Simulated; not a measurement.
# Gd2O3 (P-3m1): reference runs

Aim: a first look at Gd2O3 with PBE, on the cell as given and on a disturbed one.

Program: an electronic-structure code. These are calculated values, not measurements. Logs are shortened: lines on timing, memory, paths and dates and some standing lists are left out, and cuts for length are marked.

## (1) The structure

The structure is trigonal, space group P-3m1 (No. 164). The conventional cell has a = 3.729 Å, b = 3.729 Å, c = 5.894 Å, α = 90.00°, β = 90.00°, γ = 120.00°. Gd (site symmetry 3m) has 4 O at 2.24 to 2.34 Å as nearest neighbours. O (site symmetry 3m) is surrounded by 4 Gd at 2.24 to 2.34 Å. O (site symmetry -3m) has 6 Gd at 2.60 Å as nearest neighbours.

The cell comes from a database or a generator and needn't be the stable form of this composition.

## (2) Single point, PBE, collinear spin, ferromagnetic start

input.yaml

```yaml
crystal:
  lattice:
    - [3.7285259174, 0.0, 0.0]
    - [-1.8642629587, 3.2289981632, 0.0]
    - [0.0, 0.0, 5.89412876]
  atoms:
    - { symbol: Gd, position: [0.3333333333, 0.6666666667, 0.24787675], spin: 7.0 }
    - { symbol: Gd, position: [0.6666666667, 0.3333333333, 0.75212325], spin: 7.0 }
    - { symbol: O, position: [0.3333333333, 0.6666666667, 0.64568913] }
    - { symbol: O, position: [0.6666666667, 0.3333333333, 0.35431087] }
    - { symbol: O, position: [0.0, 0.0, 0.0] }
hamiltonian:
  xc: pbe
  pseudopotentials: { kind: paw }
magnetization:
  spin_polarized: true
kpoints:
  mp_grid: { grid: [8, 8, 5] }
scf:
  occupations: { method: fermi_dirac, width: 0.05 }
output:
  forces: true
  stress: true
  eigenvalues: true
```

Potentials or basis: built-in PAW.

Command:

```sh
> dft run input.yaml --threads 2 --pin off --max-ram 5120MiB --backend cpu --events-out ev --progress --plain --runs-dir out
```

What it wrote:

```text
Warning: RAYON_NUM_THREADS=2 ignored (pool sized by the plan → 2); use --threads N
Engine: dft, aarch64-unknown-linux-gnu
Pseudopotentials: kind: paw
Pseudopotential: Gd, paw, valence charge 18, recommended cutoff 420 eV (normal), Gd.paw
Pseudopotential: O, paw, valence charge 6, recommended cutoff 420 eV (normal), O.paw
Functional definition: PBE
  parameter kappa = 0.804
  parameter beta = 0.06672455060314922
  exchange = pbe_x(kappa = kappa, mu = beta*pi^2/3)
  correlation = pbe_c(beta = beta)
Crystal: 5 atoms, lattice volume = 70.962 Å³
Basis set: ecut = 420 eV, 1387 PW (Γ), exchange–correlation on 50×50×80 points (8 copies of the dense FFT grid, shifted against one another)
Bands: 41, of which v1, the nominal top of the filled ones, is band 27 counted from 1 (26 counted from 0)
Symmetry: 12 space group operations
Space group: P-3m1 (ITA 164), of the structure as read, at distance tolerance 4.1e-5 Å
Magnetic group: BNS 164.85 (UNI 1315), of the structure as read, at distance tolerance 4.1e-5 Å
k-points: 40 of 320
Non-local potential: Gd, projectors of the file, l = 0: 3, l = 1: 2, l = 2: 2, l = 3: 3
Non-local potential: O, projectors of the file, l = 0: 2, l = 1: 2, l = 2: 1
PAW form: soft (Blöchl's): semilocal exchange-correlation on the pseudo side does not see the compensation charge
PAW one-centre angular grid: Gd, 590 points (default); XC on 64 Gauss nodes
PAW one-centre angular grid: O, 110 points (default); XC on 64 Gauss nodes
Initial density: superposition of atomic densities (chi_scale 0.1, normalization cell, long waves kept (reshape's long-wave potential 0.03 eV rms))
Starting moments: Σ|m| = 14 μB on 2 of 5 sites
Initial wavefunctions: pseudopotential atomic-orbital guess
Functional: x = pbe(κ = 0.804, μ = 0.2195149727645171), c = pbe(β = 0.06672455060314922)
SCF iter   1: F=—  HF=-20376.777286 eV  |F-HF|=—  |Δ(HF+E_count)|=         —  Δρ=5.16e-2 (↑5.16e-2 ↓4.36e-2)  dr2=4.12e0  dr2_m=4.63e-1  M=14.000 μB ∫|m|=14.000 μB  β_m=0.30  ethr=3.10e-3  ⟨swp⟩=5.7  Hψ=11024  notcnv=0
Mixer restart at iter 1: flushing history
preconditioner: auto → Resta (q_TF=auto, 2.607 Å⁻¹)  ε∞=7.4  [insulator: Δε(μ)=1.080 eV  Ē_g=12.279 eV  σ=0.050 eV  W_gap=1.00  n_scr=22 (ndim 8)  ℏωp=31.2 eV  f_vac=0.000  D(μ)=0.00/eV (n_scr^D=0)  ε∞_Penn≈7.4]
spin=Collinear: Resta preconditioning applied to the charge; magnetization (m = ρ↑ − ρ↓) channel mixes plain (no charge-response kernel on spin).
SCF iter   2: F=—  HF=-20376.042617 eV  |F-HF|=—  |Δ(HF+E_count)|=   7.35e-1  Δρ=2.90e-2 (↑2.90e-2 ↓2.78e-2)  dr2=9.60e-1  dr2_m=2.83e-1  M=14.000 μB ∫|m|=14.000 μB  β_m=0.44  ethr=3.10e-3  ⟨swp⟩=3.7  Hψ=7457  notcnv=0  defer=165
SCF iter   3: F=—  HF=-20376.140448 eV  |F-HF|=—  |Δ(HF+E_count)|=   9.78e-2  Δρ=1.67e-2 (↑1.41e-2 ↓1.67e-2)  dr2=2.94e-1  dr2_m=8.30e-2  M=14.000 μB ∫|m|=14.000 μB  β_m=0.63  ethr=1.78e-3  ⟨swp⟩=2.4  Hψ=4643  notcnv=0  defer=169
SCF iter   4: F=—  HF=-20376.374517 eV  |F-HF|=—  |Δ(HF+E_count)|=   2.34e-1  Δρ=4.58e-3 (↑4.58e-3 ↓3.98e-3)  dr2=4.16e-2  dr2_m=1.04e-3  M=14.000 μB ∫|m|=14.000 μB  β_m=0.77  ethr=5.44e-4  ⟨swp⟩=2.5  Hψ=6966  notcnv=0  defer=169
SCF iter   5: F=—  HF=-20376.389376 eV  |F-HF|=—  |Δ(HF+E_count)|=   1.49e-2  Δρ=3.73e-3 (↑2.88e-3 ↓3.73e-3)  dr2=2.91e-2  dr2_m=3.66e-4  M=14.000 μB ∫|m|=14.001 μB  β_m=0.70  ethr=7.70e-5  ⟨swp⟩=2.0  Hψ=5861  notcnv=0  defer=181
SCF iter   6: F=—  HF=-20376.387255 eV  |F-HF|=—  |Δ(HF+E_count)|=   2.12e-3  Δρ=9.59e-4 (↑6.36e-4 ↓9.59e-4)  dr2=1.91e-3  dr2_m=1.55e-4  M=14.000 μB ∫|m|=14.002 μB  β_m=0.84  ethr=5.38e-5  ⟨swp⟩=2.1  Hψ=5843  notcnv=0  defer=297
SCF iter   7: F=—  HF=-20376.388299 eV  |F-HF|=—  |Δ(HF+E_count)|=   1.04e-3  Δρ=3.89e-4 (↑3.83e-4 ↓3.89e-4)  dr2=3.14e-4  dr2_m=2.69e-5  M=14.000 μB ∫|m|=14.003 μB  β_m=0.84  ethr=3.54e-6  ⟨swp⟩=2.0  Hψ=5398  notcnv=0  defer=303
SCF iter   8: F=—  HF=-20376.388531 eV  |F-HF|=—  |Δ(HF+E_count)|=   2.32e-4  Δρ=2.49e-4 (↑1.04e-4 ↓2.49e-4)  dr2=9.24e-5  dr2_m=6.40e-6  M=14.000 μB ∫|m|=14.003 μB  β_m=0.92  ethr=5.82e-7  ⟨swp⟩=2.0  Hψ=5973  notcnv=0  defer=314
SCF iter   9: F=—  HF=-20376.388458 eV  |F-HF|=—  |Δ(HF+E_count)|=   7.40e-5  Δρ=7.91e-5 (↑7.91e-5 ↓6.47e-5)  dr2=1.54e-5  dr2_m=6.03e-7  M=14.000 μB ∫|m|=14.003 μB  β_m=0.96  ethr=1.71e-7  ⟨swp⟩=2.0  Hψ=5313  notcnv=0  defer=315
SCF iter  10: F=—  HF=-20376.388467 eV  |F-HF|=—  |Δ(HF+E_count)|=   9.65e-6  Δρ=3.92e-5 (↑2.25e-5 ↓3.92e-5)  dr2=3.04e-6  dr2_m=7.81e-8  M=14.000 μB ∫|m|=14.003 μB  β_m=0.89  ethr=2.86e-8  ⟨swp⟩=2.1  Hψ=4974  notcnv=0  defer=316
SCF iter  11: F=—  HF=-20376.388467 eV  |F-HF|=—  |Δ(HF+E_count)|=   4.41e-7  Δρ=1.28e-5 (↑1.28e-5 ↓8.46e-6)  dr2=2.45e-7  dr2_m=1.37e-8  M=14.000 μB ∫|m|=14.003 μB  β_m=0.89  ethr=5.62e-9  ⟨swp⟩=2.0  Hψ=5437  notcnv=0  defer=317
SCF iter  12: F=-20376.388467 eV  HF=-20376.388467 eV  |F-HF|=1.85e-9  |Δ(HF+E_count)|=   1.26e-7  Δρ=5.31e-6 (↑2.56e-6 ↓5.31e-6)  dr2=4.10e-8  dr2_m=4.16e-9  M=14.000 μB ∫|m|=14.003 μB  ethr=1.85e-10  ⟨swp⟩=9.7  Hψ=15199  notcnv=0
SCF 1 converged in 12 iterations: F = -20376.388467 eV  dr2 = 4.10e-8
SCF converged after 12 iterations
Magnetization: 14.0000 μB (34.0000 up, 20.0000 down)
Absolute magnetization: 14.0032 μB (∫|ρ↑−ρ↓|, with the PAW one-centre terms)
Spin contamination: 0.0137 ħ² per cell (⟨S²⟩ above its minimum at these occupations)
Per-site moments (μB) at R_I (Å): [(6.770265156681035, 0.9249128934776581), (6.7702651566810355, 0.9249128934776581), (0.011359653011506978, 0.9249128934776581), (0.011359653011506926, 0.9249128934776581), (0.012393641811690071, 1.0731772845379457)]
Free energy (F): -20376.388467 eV
Harris-Foulkes:  -20376.388467 eV  (|F-HF|=1.85e-9)
Internal energy: -20376.388467 eV  (E = F + TS)
E sigma→0 (E₀):  -20376.388467 eV
Fermi energy:    13.458922 eV
--- Per-component energies (eV) ---
  E_band       = 99.595896
  E_kinetic    = 1337.820683
  E_local      = -4543.436620  (includes V_loc(G=0)·N_el)
  E_nonlocal   = 720.569886
  E_hartree    = 1846.915676
  E_xc         = -693.343102
  E_vxc        = -795.435133  (∫ρ·V_xc dr)
  E_paw        = -13372.278498  (= ΣΔE_a)
  E_vpaw       = -313.761480  (= ΣTr[D̂ρ^β])
  E_aug_tail   = 0.007293  (compensation charges beyond the density's cutoff)
  E_ewald      = -5672.643784
  E_smearing   = -0.000000  (= −TS)
  E_closure    = 0.000000  (closes the sum)
  Σ components = -20376.388467   (vs F -20376.388467, Δ=0.00e0)
--- Forces (eV/Å), atoms counted from 1 ---
  atom   1  Gd    -0.00000000    -0.00000000    -0.00973175
  atom   2  Gd    -0.00000000     0.00000000     0.00973175
  atom   3  O      0.00000000    -0.00000000     0.00814947
  atom   4  O      0.00000000     0.00000000    -0.00814947
  atom   5  O      0.00000000     0.00000000     0.00000000
  max |Σ_I F_I| component: 9.25e-18 eV/Å
--- Stress (GPa, compression-positive) ---
        2.319312      -0.000000      -0.000000
       -0.000000       2.319312       0.000000
       -0.000000       0.000000       2.564994
  P = ⅓ Tr σ = 2.4012 GPa (24.012 kbar)
--- Band table (eV; the first three rows and the last of 80) ---
  k-point 0 ↑: bands = ["-30.5375", "-30.4698", "-8.9689", "-7.8518", "-7.8518", "-7.7390", "-7.7390", "-7.7325", "-4.5588", "-4.2647", "-2.9135", "8.8355", "8.8355", "8.8370", "8.8965", "8.8965", "9.0528", "9.7112", "9.7112", "9.8109", "10.0355", "10.0355", "10.0404", "10.1430", "10.1481", "10.2285", "10.2285", "10.2952", "10.2952", "10.3230", "10.6954", "11.7458", "11.7458", "12.0493", "16.0975", "16.6385", "16.6385", "17.1627", "18.8200", "19.0817", "19.0817"]
  k-point 1 ↑: bands = ["-30.5311", "-30.4763", "-8.8924", "-7.8758", "-7.8419", "-7.8419", "-7.7490", "-7.7490", "-4.4437", "-4.2058", "-3.0092", "8.6126", "8.6672", "8.6672", "9.0535", "9.0535", "9.2492", "9.7073", "9.7073", "9.7818", "10.0290", "10.0485", "10.0485", "10.1435", "10.1476", "10.1666", "10.1666", "10.2596", "10.3684", "10.3684", "10.8122", "11.7449", "11.7449", "11.7966", "16.5441", "16.8120", "16.8120", "17.2685", "18.8539", "18.8539", "18.9972"]
  k-point 2 ↑: bands = ["-30.5145", "-30.4930", "-8.7062", "-8.1604", "-7.8180", "-7.8180", "-7.7732", "-7.7732", "-4.3506", "-3.9572", "-3.2341", "8.4127", "8.5438", "8.5438", "9.1593", "9.1593", "9.4720", "9.6681", "9.7010", "9.7010", "10.0091", "10.0787", "10.0787", "10.1144", "10.1144", "10.1447", "10.1464", "10.1992", "10.4220", "10.4220", "10.9538", "11.4501", "11.7544", "11.7544", "17.1608", "17.1669", "17.1669", "17.7645", "18.4350", "18.4350", "18.9396"]
  k-point 39 ↓: bands = ["-27.4231", "-27.4190", "-7.6173", "-7.5152", "-6.3595", "-6.0154", "-5.7603", "-5.7153", "-3.1716", "-2.4285", "-2.2884", "8.5668", "9.0408", "9.5545", "10.0747", "10.1947", "10.6838", "10.8628", "11.1686", "11.2442", "15.1145", "15.1531", "15.1874", "15.2290", "15.2863", "15.3036", "15.3109", "15.3354", "15.3395", "15.3873", "15.4602", "15.4754", "15.6353", "15.6689", "17.2446", "18.1405", "18.9928", "19.1323", "19.3794", "21.1842", "21.2843"]
```

Run time: 11 s. Hardware: 2 threads of Arm Neoverse V1, shared host; peak memory 0.5 GiB.

What came out:

```
Free energy            : -20376.3885 eV
Pressure               : 2.4 GPa
Largest force          : 0.010 eV/Å
Band gap on the k mesh : 2.96 eV, direct
Net moment             : 14.00 μB per cell
Absolute moment        : 14.00 μB per cell
Site moments           : Gd +6.77; O +0.01 μB
```

Forces in eV/Å, atoms in the order of the input:
```
Gd   0.000  0.000 -0.010
Gd   0.000  0.000  0.010
O    0.000  0.000  0.008
O    0.000  0.000 -0.008
O    0.000  0.000  0.000
```

Stress tensor (GPa, compression positive):
```
2.32 0.00 0.00
0.00 2.32 0.00
0.00 0.00 2.56
```

Caveat: odd divisions of the mesh miss points on the zone boundary, where band edges often lie, so the gap on the mesh can be too wide; the pressure holds a Pulay correction of +0.5 GPa for the finite cutoff; spin-orbit coupling is left out, which moves the levels of the heavy elements; without U or exact exchange the f levels are misplaced, which can shift volumes. As with any semilocal functional, this PBE gap is likely too small.

(Continued in part 2 of 2.)
